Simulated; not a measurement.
The system is NiO2.

```
Ni O
1.0
     2.43770   -1.40705    0.00000
     2.43770    1.40705    0.00000
    -1.60732    0.00000    4.52531
Ni O
1 2
Direct
  0.00000 0.00000 0.00000
  0.26200 0.26200 0.76900
  0.73800 0.73800 0.23100
```

Program: an electronic-structure code. Alike in all runs: potentials or basis built-in PAW; spin collinear, ferromagnetic start; cell as given; cutoff (eV) 420; smearing fermi-dirac 0.05 eV.

**Question.** Order these runs on this cell by their pressure, lowest first.
A. level PBEsol+U; U Ni d U = 4 eV; k mesh 11 × 11 × 6; points for each segment of the path 14; hubbard projectors ortho-atomic (the default); double counting fll (the default)
B. level PBEsol; fixed moment (μB) 0.8; k mesh 9 × 9 × 5
C. level PBEsol; fixed moment (μB) 2.0; k mesh 9 × 9 × 5
D. level PBEsol+U; U Ni d U = 8 eV; k mesh 11 × 11 × 6; points for each segment of the path 14; hubbard projectors ortho-atomic (the default); double counting fll (the default)
E. level PBEsol; fixed moment (μB) 1.2; k mesh 9 × 9 × 5

**Answer.** A (-16.8 GPa), B (-13.8 GPa), E (-11.5 GPa), C (-6.4 GPa), D (-3.8 GPa).

Caveats: the PAW data sets come from PBE, with cores solved anew for the run's functional, which leaves a small shift of forces and pressure; the total moment is fixed, so each spin has its own Fermi level (some runs); a cell with one magnetic atom can't hold antiferromagnetic order, which such compounds often take (some runs); the thresholds are loose for stress (some runs); the magnetic or orbital state may not be the lowest (some runs); the starting moments weren't kept (some runs).

Wall times with 3 atoms in the input: PBEsol single point (3 runs), 13 to 21 s each; PBEsol+U band structure (2 runs), 72 s to 5.7 min each. They ran on 2 threads of AMD EPYC (Zen 3). Launch command: `dft run input.yaml --threads 2 --pin off --max-ram 5632MiB --backend cpu --events-out ev --progress --plain --runs-dir out`. The times give a sense of scale, and aren't a controlled comparison. The hosts were shared, so the times are rough. The program was a development build.
